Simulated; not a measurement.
# WO2: from the listed structure to its properties, part 2 of 3

The task, for WO2: find the equilibrium cell and compute bands, density of states and charges.

DFT PBE, scalar-relativistic, plane waves, PAW. The steps go on from the part before.

## 4. The relaxation

File input.yaml:

```yaml
crystal:
  lattice:
    - [2.7097898566, 0.0, -0.0087229599]
    - [0.0, 4.9892197629, 0.0]
    - [-2.6935825623, 0.0, 5.003192351]
  atoms:
    - { symbol: W, position: [0.0, 0.5, 0.0] }
    - { symbol: W, position: [0.0, 0.0, 0.5] }
    - { symbol: O, position: [0.7190717232, 0.7195836992, 0.2190880463] }
    - { symbol: O, position: [0.2809282768, 0.2195836992, 0.2809119537] }
    - { symbol: O, position: [0.2809282768, 0.2804163008, 0.7809119537] }
    - { symbol: O, position: [0.7190717232, 0.7804163008, 0.7190880463] }
basis:
  ecutwfc: 420
kpoints:
  mp_grid: { grid: [14, 8, 14] }
hamiltonian:
  xc: pbe
scf:
  occupations: { method: gaussian, width: 0.1 }
output:
  forces: true
  stress: true
  eigenvalues: true
relax:
  adjacent_minimum: "off"
  f_tol: 0.005
  max_steps: 80
  cell: { stress_tol: 0.05 }
```

Launch:

```sh
$ dft run input.yaml --threads 1 --pin off --max-ram 2560MiB --backend cpu --events-out ev --progress --plain --runs-dir out
```

What it wrote:

```text
Warning: RAYON_NUM_THREADS=1 ignored (pool sized by the plan → 1); use --threads N
Engine: dft, x86_64-unknown-linux-gnu
Pseudopotentials: kind: paw
Pseudopotential: W, paw, valence charge 14, recommended cutoff 420 eV (normal), W.paw
Pseudopotential: O, paw, valence charge 6, recommended cutoff 420 eV (normal), O.paw
Functional definition: PBE
  parameter kappa = 0.804
  parameter beta = 0.06672455060314922
  exchange = pbe_x(kappa = kappa, mu = beta*pi^2/3)
  correlation = pbe_c(beta = beta)
Crystal: 6 atoms, lattice volume = 67.525 Å³
Basis set: ecut = 420 eV, 1333 PW (Γ), exchange–correlation on 40×72×80 points (8 copies of the dense FFT grid, shifted against one another)
Bands: 32, of which v1, the nominal top of the filled ones, is band 26 counted from 1 (25 counted from 0)
Symmetry: 4 space group operations
Space group: P21/c (ITA 14), of the structure as read, at distance tolerance 4.1e-5 Å
k-points: 500 of 1568
Non-local potential: W, projectors of the file, l = 0: 3, l = 1: 2, l = 2: 2, l = 3: 1
Non-local potential: O, projectors of the file, l = 0: 2, l = 1: 2, l = 2: 1
PAW form: soft (Blöchl's): semilocal exchange-correlation on the pseudo side does not see the compensation charge
PAW one-centre angular grid: W, 590 points (default); XC on 64 Gauss nodes
PAW one-centre angular grid: O, 110 points (default); XC on 64 Gauss nodes
Initial density: superposition of atomic densities (neutral atoms: chi_scale 0, normalization atom), corrected by the library's trained network
Initial wavefunctions: pseudopotential atomic-orbital guess
Functional: x = pbe(κ = 0.804, μ = 0.2195149727645171), c = pbe(β = 0.06672455060314922)
SCF iter   1: F=—  HF=-23040.623272 eV  |F-HF|=—  |Δ(HF+E_count)|=         —  Δρ=4.49e-3  dr2=7.85e-3  ethr=1.77e-3  ⟨swp⟩=5.6  Hψ=67793  notcnv=0
preconditioner: auto → LDOS  [metal: Δε(μ)=0.007 eV  Ē_g=11.131 eV  σ=0.100 eV  W_gap=0.04  n_scr=14 (ndim 8)  ℏωp=27.1 eV  f_vac=0.051  D(μ)=1.41/eV (n_scr^D=8)  β→1.0]
SCF iter   2: F=—  HF=-23040.624770 eV  |F-HF|=—  |Δ(HF+E_count)|=   1.50e-3  Δρ=1.78e-3  dr2=1.62e-3  ethr=1.51e-5  ⟨swp⟩=2.0  Hψ=33069  notcnv=0
SCF iter   3: F=—  HF=-23040.624108 eV  |F-HF|=—  |Δ(HF+E_count)|=   6.62e-4  Δρ=2.62e-4  dr2=2.52e-5  ethr=3.11e-6  ⟨swp⟩=2.0  Hψ=26395  notcnv=0
SCF iter   4: F=—  HF=-23040.624062 eV  |F-HF|=—  |Δ(HF+E_count)|=   4.54e-5  Δρ=1.50e-4  dr2=1.18e-5  ethr=4.85e-8  ⟨swp⟩=2.4  Hψ=28707  notcnv=0
iter 5 did not close the SCF: its close was put off for the readings that it lacked (scf_convergence_deferred on its scf_iter line)
SCF iter   5: F=-23040.624060 eV  HF=-23040.624060 eV  |F-HF|=1.62e-7  |Δ(HF+E_count)|=   2.27e-6  Δρ=1.69e-5  dr2=7.72e-8  ethr=2.27e-8  ⟨swp⟩=2.0  Hψ=23794  notcnv=0
SCF iter   6: F=-23040.624060 eV  HF=-23040.624060 eV  |F-HF|=7.79e-9  |Δ(HF+E_count)|=   1.86e-7  Δρ=3.71e-6  dr2=3.63e-9  ethr=1.49e-10  ⟨swp⟩=7.1  Hψ=71331  notcnv=0
SCF 1 converged in 6 iterations: F = -23040.624060 eV  dr2 = 3.63e-9
relax step   1: F+E_penalty+E_count = -23040.62406033 eV  Δ(F+E_penalty+E_count) = +0.000e0 eV  max|allowed force component| = 5.110e-3 eV/Å  Δτ_max = 0.0000 Å  P = -0.399 GPa  Ω = 67.525 Å³  (6 SCF iters, dr2 threshold 1.00e-7 eV, accepted)
Crystal: 6 atoms, lattice volume = 67.343 Å³
Initial density: handed on by an earlier stage of this run
Initial wavefunctions: those handed on with the density
iter 1 solved again at ethr=1.82e-6 eV; its pass at ethr=3.10e-3 eV (dr2=9.47e-4 eV) is discarded
SCF iter   1: F=—  HF=-23040.625737 eV  |F-HF|=—  |Δ(HF+E_count)|=         —  Δρ=1.49e-3  dr2=1.11e-3  ethr=1.82e-6  ⟨swp⟩=2.6  Hψ=95667  notcnv=0
preconditioner: auto → LDOS  [metal: Δε(μ)=0.013 eV  Ē_g=11.132 eV  σ=0.100 eV  W_gap=0.07  n_scr=14 (ndim 8)  ℏωp=27.1 eV  f_vac=0.056  D(μ)=1.34/eV (n_scr^D=8)  β→1.0]
SCF iter   2: F=—  HF=-23040.625525 eV  |F-HF|=—  |Δ(HF+E_count)|=   2.12e-4  Δρ=9.20e-4  dr2=4.59e-4  ethr=1.82e-6  ⟨swp⟩=2.0  Hψ=29018  notcnv=0
SCF iter   3: F=—  HF=-23040.625314 eV  |F-HF|=—  |Δ(HF+E_count)|=   2.11e-4  Δρ=2.33e-4  dr2=2.66e-5  ethr=8.82e-7  ⟨swp⟩=2.8  Hψ=28322  notcnv=0
SCF iter   4: F=-23040.625309 eV  HF=-23040.625309 eV  |F-HF|=1.18e-7  |Δ(HF+E_count)|=   5.32e-6  Δρ=3.24e-5  dr2=2.97e-7  ethr=1.15e-9  ⟨swp⟩=5.1  Hψ=80416  notcnv=0
SCF 2 converged in 4 iterations: F = -23040.625309 eV  dr2 = 2.97e-7
relax step   2: F+E_penalty+E_count = -23040.62530885 eV  Δ(F+E_penalty+E_count) = -1.249e-3 eV  max|allowed force component| = 1.495e-2 eV/Å  Δτ_max = 0.0033 Å  P = +0.220 GPa  Ω = 67.343 Å³  energy of the carried Pulay correction = +8.136e-4 eV  (4 SCF iters, dr2 threshold 6.00e-7 eV, accepted)
Crystal: 6 atoms, lattice volume = 67.414 Å³
iter 1 solved again at ethr=2.30e-7 eV; its pass at ethr=3.10e-3 eV (dr2=1.19e-4 eV) is discarded
SCF iter   1: F=—  HF=-23040.625947 eV  |F-HF|=—  |Δ(HF+E_count)|=         —  Δρ=6.72e-4  dr2=2.22e-4  ethr=2.30e-7  ⟨swp⟩=3.0  Hψ=96763  notcnv=0
eigensolver tolerance schedule calibrated: the retry pair's looser diagonalisation under-reported the residual by θ = 0.46 (0.11/decade); ethr = c·dr2/N_el runs at the constant in force after the calibration composes with the one it found (an armed cap, an earlier calibration), c = 8.0e-2
preconditioner: auto → LDOS  [metal: Δε(μ)=0.011 eV  Ē_g=11.128 eV  σ=0.100 eV  W_gap=0.06  n_scr=14 (ndim 8)  ℏωp=27.1 eV  f_vac=0.055  D(μ)=1.37/eV (n_scr^D=8)  β→1.0]
SCF iter   2: F=—  HF=-23040.625839 eV  |F-HF|=—  |Δ(HF+E_count)|=   1.08e-4  Δρ=3.99e-4  dr2=8.66e-5  ethr=2.30e-7  ⟨swp⟩=2.0  Hψ=29033  notcnv=0
SCF iter   3: F=—  HF=-23040.625811 eV  |F-HF|=—  |Δ(HF+E_count)|=   2.80e-5  Δρ=9.92e-5  dr2=4.83e-6  ethr=1.33e-7  ⟨swp⟩=2.1  Hψ=27056  notcnv=0
SCF iter   4: F=-23040.625810 eV  HF=-23040.625810 eV  |F-HF|=9.22e-9  |Δ(HF+E_count)|=   9.40e-7  Δρ=1.44e-5  dr2=6.16e-8  ethr=9.20e-10  ⟨swp⟩=3.8  Hψ=67188  notcnv=0
SCF 3 converged in 4 iterations: F = -23040.625810 eV  dr2 = 6.16e-8
relax step   3: F+E_penalty+E_count = -23040.62581021 eV  Δ(F+E_penalty+E_count) = -5.014e-4 eV  max|allowed force component| = 4.432e-3 eV/Å  Δτ_max = 0.0018 Å  P = -0.005 GPa  Ω = 67.414 Å³  energy of the carried Pulay correction = +4.958e-4 eV  (4 SCF iters, dr2 threshold 6.00e-7 eV, accepted)
Initial wavefunctions: pseudopotential atomic-orbital guess (no wavefunctions were taken with the density)
iter 1 solved again at ethr=1.19e-8 eV; its pass at ethr=3.10e-3 eV (dr2=6.21e-6 eV) is discarded
SCF iter   1: F=—  HF=-23040.625367 eV  |F-HF|=—  |Δ(HF+E_count)|=         —  Δρ=4.56e-5  dr2=1.39e-7  ethr=1.19e-8  ⟨swp⟩=4.0  Hψ=122218  notcnv=0
preconditioner: auto → LDOS  [metal: Δε(μ)=0.007 eV  Ē_g=11.128 eV  σ=0.100 eV  W_gap=0.04  n_scr=14 (ndim 8)  ℏωp=27.1 eV  f_vac=0.055  D(μ)=1.37/eV (n_scr^D=8)  β→1.0]
SCF iter   2: F=—  HF=-23040.625307 eV  |F-HF|=—  |Δ(HF+E_count)|=   6.00e-5  Δρ=4.06e-6  dr2=6.53e-9  ethr=2.68e-10  ⟨swp⟩=2.0  Hψ=25009  notcnv=0
SCF iter   3: F=—  HF=-23040.625307 eV  |F-HF|=—  |Δ(HF+E_count)|=  2.66e-10  Δρ=1.91e-6  dr2=2.10e-9  ethr=1.26e-11  ⟨swp⟩=2.0  Hψ=28954  notcnv=0
SCF iter   4: F=—  HF=-23040.625307 eV  |F-HF|=—  |Δ(HF+E_count)|=  5.89e-10  Δρ=4.99e-7  dr2=1.27e-10  ethr=4.04e-12  ⟨swp⟩=2.0  Hψ=22972  notcnv=0
SCF iter   5: F=-23040.625307 eV  HF=-23040.625307 eV  |F-HF|=3.64e-12  |Δ(HF+E_count)|=  3.64e-11  Δρ=8.31e-8  dr2=2.73e-12  ethr=1.00e-12  ⟨swp⟩=5.4  Hψ=60874  notcnv=0
SCF 4 converged in 5 iterations: F = -23040.625307 eV  dr2 = 2.73e-12
relax step   4: F+E_penalty+E_count = -23040.62530723 eV  Δ(F+E_penalty+E_count) = +5.030e-4 eV  max|allowed force component| = 4.490e-3 eV/Å  Δτ_max = 0.0000 Å  P = -0.018 GPa  Ω = 67.414 Å³  stress off target by 6.17e-2 GPa  SCF on the basis re-selected at this cell (its energy is not comparable with the rows above)  (5 SCF iters)
basis re-selected at this cell: Δ(F+E_penalty+E_count) = +5.030e-4 eV, ΔP = -0.012 GPa vs the last step (what re-selecting the basis moved, of the pressure what is left beyond the Pulay correction that the steps carried, after the strain that the cell walked since its last selection, with what the two solves' SCF thresholds leave and, on support functions, any second-order correction that the steps lacked; it is no measure of the basis error at this ecutwfc). This SCF's stress stands 6.17e-2 GPa from its target on what of the cell is left free (relax.cell.stress_tol is 5.00e-2 GPa) and its largest allowed force component is 4.49e-3 eV/Å (relax.f_tol is 5.00e-3 eV/Å): not within both, so this SCF does not close the relaxation
Crystal: 6 atoms, lattice volume = 67.411 Å³
iter 1 solved again at ethr=9.33e-9 eV; its pass at ethr=3.10e-3 eV (dr2=4.85e-6 eV) is discarded
SCF iter   1: F=—  HF=-23040.625393 eV  |F-HF|=—  |Δ(HF+E_count)|=         —  Δρ=1.08e-4  dr2=5.34e-6  ethr=9.33e-9  ⟨swp⟩=2.8  Hψ=88861  notcnv=0
preconditioner: auto → LDOS  [metal: Δε(μ)=0.006 eV  Ē_g=11.129 eV  σ=0.100 eV  W_gap=0.03  n_scr=14 (ndim 8)  ℏωp=27.1 eV  f_vac=0.056  D(μ)=1.37/eV (n_scr^D=8)  β→1.0]
SCF iter   2: F=—  HF=-23040.625330 eV  |F-HF|=—  |Δ(HF+E_count)|=   6.31e-5  Δρ=4.28e-5  dr2=7.66e-7  ethr=9.33e-9  ⟨swp⟩=2.0  Hψ=24958  notcnv=0
SCF iter   3: F=—  HF=-23040.625329 eV  |F-HF|=—  |Δ(HF+E_count)|=   3.09e-7  Δρ=1.03e-5  dr2=5.11e-8  ethr=1.47e-9  ⟨swp⟩=2.0  Hψ=24942  notcnv=0
SCF iter   4: F=-23040.625329 eV  HF=-23040.625329 eV  |F-HF|=6.54e-9  |Δ(HF+E_count)|=   1.08e-8  Δρ=3.95e-6  dr2=7.82e-9  ethr=1.83e-11  ⟨swp⟩=5.2  Hψ=60823  notcnv=0
SCF 5 converged in 4 iterations: F = -23040.625329 eV  dr2 = 7.82e-9
relax step   5: F+E_penalty+E_count = -23040.62532937 eV  Δ(F+E_penalty+E_count) = -2.214e-5 eV  max|allowed force component| = 1.036e-4 eV/Å  Δτ_max = 0.0012 Å  P = -0.001 GPa  Ω = 67.411 Å³  energy of the carried Pulay correction = +1.573e-5 eV  (4 SCF iters, dr2 threshold 9.53e-9 eV, accepted)
iter 1 solved again at ethr=1.05e-8 eV; its pass at ethr=3.10e-3 eV (dr2=5.47e-6 eV) is discarded
SCF iter   1: F=—  HF=-23040.625375 eV  |F-HF|=—  |Δ(HF+E_count)|=         —  Δρ=4.10e-6  dr2=7.18e-9  ethr=1.05e-8  ⟨swp⟩=4.1  Hψ=122568  notcnv=0
SCF iter   2: F=—  HF=-23040.625313 eV  |F-HF|=—  |Δ(HF+E_count)|=   6.21e-5  Δρ=4.22e-6  dr2=8.73e-9  ethr=1.38e-11  ⟨swp⟩=3.1  Hψ=35097  notcnv=0
SCF iter   3: F=—  HF=-23040.625313 eV  |F-HF|=—  |Δ(HF+E_count)|=   2.03e-9  Δρ=6.02e-7  dr2=1.03e-10  ethr=1.38e-11  ⟨swp⟩=2.0  Hψ=24383  notcnv=0
SCF iter   4: F=-23040.625313 eV  HF=-23040.625313 eV  |F-HF|=1.09e-11  |Δ(HF+E_count)|=  3.27e-11  Δρ=1.36e-7  dr2=2.57e-12  ethr=1.00e-12  ⟨swp⟩=6.1  Hψ=64508  notcnv=0
SCF 6 converged in 4 iterations: F = -23040.625313 eV  dr2 = 2.57e-12
relax step   6: F+E_penalty+E_count = -23040.62531294 eV  Δ(F+E_penalty+E_count) = +1.643e-5 eV  max|allowed force component| = 9.403e-5 eV/Å  Δτ_max = 0.0000 Å  P = -0.001 GPa  Ω = 67.411 Å³  stress off target by 3.59e-3 GPa  SCF on the basis re-selected at this cell (its energy is not comparable with the rows above)  (4 SCF iters)
basis re-selected at this cell: Δ(F+E_penalty+E_count) = +1.643e-5 eV, ΔP = -0.000 GPa vs the last step (what re-selecting the basis moved, of the pressure what is left beyond the Pulay correction that the steps carried, after the strain that the cell walked since its last selection, with what the two solves' SCF thresholds leave and, on support functions, any second-order correction that the steps lacked; it is no measure of the basis error at this ecutwfc). This SCF's stress stands 3.59e-3 GPa from its target on what of the cell is left free (relax.cell.stress_tol is 5.00e-2 GPa) and its largest allowed force component is 9.40e-5 eV/Å (relax.f_tol is 5.00e-3 eV/Å): within both
SCF converged after 4 iterations
Free energy (F): -23040.625313 eV
Harris-Foulkes:  -23040.625313 eV  (|F-HF|=1.09e-11)
Internal energy: -23040.618487 eV  (E = F + TS)
E sigma→0 (E₀):  -23040.621900 eV
Entropy (-TS):   -0.006826 eV (-1.138 meV/atom)
Fermi energy:    14.123119 eV
--- Per-component energies (eV) ---
  E_band       = -353.399534
  E_kinetic    = 1600.615431
  E_local      = -3155.035725  (includes V_loc(G=0)·N_el)
  E_nonlocal   = 191.800944
  E_hartree    = 1126.191475
  E_xc         = -826.189343
  E_vxc        = -850.514059  (∫ρ·V_xc dr)
  E_paw        = -17757.224760  (= ΣΔE_a)
  E_vpaw       = -392.658863  (= ΣTr[D̂ρ^β])
  E_aug_tail   = 0.009815  (compensation charges beyond the density's cutoff)
  E_ewald      = -4220.786321
  E_smearing   = -0.006826  (= −TS)
  E_closure    = -0.000000  (closes the sum)
  Σ components = -23040.625313   (vs F -23040.625313, Δ=0.00e0)
--- Forces (eV/Å), atoms counted from 1 ---
  atom   1  W      0.00000000     0.00000000     0.00000000
  atom   2  W      0.00000000    -0.00000000     0.00000000
  atom   3  O     -0.00000440    -0.00009403    -0.00002417
  atom   4  O      0.00000440    -0.00009403     0.00002417
  atom   5  O      0.00000440     0.00009403     0.00002417
  atom   6  O     -0.00000440     0.00009403    -0.00002417
  max |Σ_I F_I| component: 0.00e0 eV/Å
--- Stress (GPa, compression-positive) ---
       -0.002145       0.000000      -0.000036
        0.000000       0.002667      -0.000000
       -0.000036      -0.000000      -0.003585
  P = ⅓ Tr σ = -0.0010 GPa (-0.010 kbar)
--- Band table (eV; the first three rows and the last of 500) ---
  k-point 0: bands = ["-61.3531", "-61.3501", "-25.7933", "-25.7933", "-25.6430", "-25.6429", "-25.0476", "-25.0300", "-7.1093", "-6.1419", "-5.2510", "-5.2509", "4.4634", "4.9874", "5.8724", "8.3985", "8.3986", "8.5367", "8.5367", "10.2676", "10.3338", "10.3338", "10.9350", "11.0715", "11.1918", "11.3113", "13.6495", "15.4190", "15.4190", "17.4818", "17.6537", "17.8232"]
  k-point 1: bands = ["-61.3530", "-61.3502", "-25.7922", "-25.7922", "-25.6442", "-25.6441", "-25.0474", "-25.0303", "-7.0902", "-6.1338", "-5.2777", "-5.2630", "4.5077", "5.0202", "5.9052", "8.3321", "8.3525", "8.5429", "8.5452", "10.1909", "10.2557", "10.2730", "10.9052", "11.1640", "11.1775", "11.3814", "13.7270", "15.4524", "15.4592", "17.5185", "17.6005", "17.8839"]
  k-point 2: bands = ["-61.3529", "-61.3503", "-25.7892", "-25.7890", "-25.6475", "-25.6474", "-25.0467", "-25.0309", "-7.0338", "-6.1102", "-5.3547", "-5.2982", "4.6370", "5.1170", "6.0036", "8.1468", "8.2138", "8.5610", "8.5692", "9.8443", "10.1711", "10.2235", "10.8215", "11.1234", "11.3622", "11.5356", "13.9368", "15.5485", "15.5727", "17.4310", "17.6438", "18.0594"]
  k-point 499: bands = ["-61.2786", "-61.2786", "-26.1298", "-26.1298", "-25.6520", "-25.6520", "-25.4761", "-25.4761", "-6.1114", "-6.1114", "-4.9119", "-4.9119", "5.4056", "5.4056", "5.5721", "5.5721", "7.9441", "7.9441", "8.9509", "8.9509", "9.1502", "9.1502", "10.1355", "10.1355", "12.7215", "12.7215", "15.6334", "15.6334", "17.6803", "17.6803", "18.4835", "18.4835"]
--- Relaxed structure (4 steps of the walk, 4 accepted, 2 SCFs on fresh bases) ---
  F+E_penalty+E_count = -23040.62531294 eV   max|allowed force component| = 9.403e-5 eV/Å   (the final SCF, on the basis selected at the relaxed cell)
  cell:  # Å, volume = 67.4107 Å³
    - [2.699927986101661, 0.0, -0.008726184675154484]
    - [0.0, 4.996681715629597, 0.0]
    - [-2.683778181586042, 0.0, 5.005506149705925]
  atoms:
    - { symbol: W, position: [-4.1750024513293527e-22, 0.5, -7.279028350382856e-25] }
    - { symbol: W, position: [5.551115123125783e-17, 0.0, 0.5000000000000001] }
    - { symbol: O, position: [0.7195144487509433, 0.7195461363712441, 0.2195143048136361] }
    - { symbol: O, position: [0.2804855512490568, 0.21954613637124396, 0.28048569518636396] }
    - { symbol: O, position: [0.2804855512490569, 0.28045386362875613, 0.780485695186364] }
    - { symbol: O, position: [0.7195144487509434, 0.780453863628756, 0.7195143048136362] }
```

Wall time 4 min (1 thread of Intel Xeon Platinum 8488C (Sapphire Rapids), shared host); peak memory 1 GiB.

Relaxation path:

| step | E - E(step 1) (eV/cell) | largest force component (eV/Å) | pressure (GPa) | volume (Å³) |
| --- | --- | --- | --- | --- |
| 1 | 0.0000 | 0.0051 | -0.40 | 67.52 |
| 2 | -0.0012 | 0.0149 | 0.22 | 67.34 |
| 3 | -0.0018 | 0.0044 | -0.01 | 67.41 |
| 4 | -0.0012 | 0.0045 | -0.02 | 67.41 |
| 5 | -0.0013 | 0.0001 | 0.00 | 67.41 |
| 6 | -0.0013 | 0.0001 | 0.00 | 67.41 |

Step 1 is the start. Steps 4, 6 each repeat the geometry before them on a plane-wave basis chosen anew, so the energy can jump there without any move.

|  | before | after | change |
| --- | --- | --- | --- |
| a (Å) | 2.710 | 2.700 | -0.4 % |
| b (Å) | 4.989 | 4.997 | +0.1 % |
| c (Å) | 5.682 | 5.680 | 0.0 % |
| β (°) | 118.48 | 118.38 | -0.1 % |
| volume (Å³/atom) | 11.25 | 11.24 | -0.2 % |
| shortest distance (Å) | 1.981 | 1.982 | 0.0 % |
| space group (0.01 Å) | P4_2/mnm | P4_2/mnm | same |

## 5. The same system, input altered

File input.yaml:

```yaml
crystal:
  lattice:
    - [2.6999279861, 0.0, -0.0087261847]
    - [0.0, 4.9966817156, 0.0]
    - [-2.6837781816, 0.0, 5.0055061497]
  atoms:
    - { symbol: W, position: [0.0, 0.5, 0.0] }
    - { symbol: W, position: [0.0, 0.0, 0.5] }
    - { symbol: O, position: [0.7195144488, 0.7195461364, 0.2195143048] }
    - { symbol: O, position: [0.2804855512, 0.2195461364, 0.2804856952] }
    - { symbol: O, position: [0.2804855512, 0.2804538636, 0.7804856952] }
    - { symbol: O, position: [0.7195144488, 0.7804538636, 0.7195143048] }
basis:
  ecutwfc: 420
kpoints:
  mp_grid: { grid: [14, 8, 14] }
hamiltonian:
  xc: pbe
scf:
  occupations: { method: gaussian, width: 0.1 }
  max_iter: 75
output:
  forces: true
  eigenvalues: true
  stress: true
total_charge: 6
```

Launch:

```sh
$ dft run input.yaml --threads 1 --pin off --max-ram 2560MiB --backend cpu --events-out ev --progress --plain --runs-dir out
```

What it wrote (excerpt; [...] marks lines left out):

```text
Warning: the atoms were moved onto the symmetric positions of the space group found under crystal.symmetry.tolerance 1.0e-5 (fractional; no operation is sought that the atoms, as they stand in a round, miss by more than twice it, and no atom is moved by as much as it), and the run uses [...]
Warning: RAYON_NUM_THREADS=1 ignored (pool sized by the plan → 1); use --threads N
[...]
Pseudopotentials: kind: paw
Pseudopotential: W, paw, valence charge 14, recommended cutoff 420 eV (normal), W.paw
Pseudopotential: O, paw, valence charge 6, recommended cutoff 420 eV (normal), O.paw
Functional definition: PBE
[...]
Fermi energy:    9.317374 eV
[...]
--- Forces (eV/Å), atoms counted from 1 ---
  atom   1  W      0.00000000     0.00000000     0.00000000
  atom   2  W      0.00000000     0.00000000    -0.00000000
  atom   3  O     -0.00539576    -1.66916270    -1.66946802
  atom   4  O      0.00539576    -1.66916270     1.66946802
  atom   5  O      0.00539576     1.66916270     1.66946802
  atom   6  O     -0.00539576     1.66916270    -1.66946802
[...]
--- Stress (GPa, compression-positive) ---
       92.200346      -0.000000      -0.330597
       -0.000000     -10.092414      -0.000000
       -0.330597      -0.000000     -10.086367
  P = ⅓ Tr σ = 24.0072 GPa (240.072 kbar)
--- Band table (eV; the first three rows and the last of 320) ---
[...]
```

It took 32 s on 1 thread of Intel Xeon Platinum 8488C (Sapphire Rapids), shared host; peak memory 0.72 GiB.

## 6. A look at that input

The run converged and reported no error, with warnings (structure snapped to symmetry). It gives a pressure of 24 GPa and a largest force of 2.4 eV/Å, far from the sound run.

Look at the input: total_charge is 6. The typed charge changes the electron count, so this is no longer the system that was meant.

To undo it: delete total_charge (the default then holds).

| run | ending | energy change | pressure (GPa) | gap (eV) | force (eV/Å) | cycles | time |
| --- | --- | --- | --- | --- | --- | --- | --- |
| step 4 | converged | - | 0.0 | 0.00 | 0.00 | - | 4 min |
| altered | converged | not comparable | 24.0 | 0.00 | 2.36 | 8 | 32 s |

After a change of charge the difference of the totals has no physical meaning; the pressure goes from 0.0 to 24.0 GPa and the largest force goes from 0.00 to 2.36 eV/Å. A charged periodic cell is neutralised by a uniform background, so its energy and pressure also depend on the cell's size.

(Continued in part 3 of 3.)
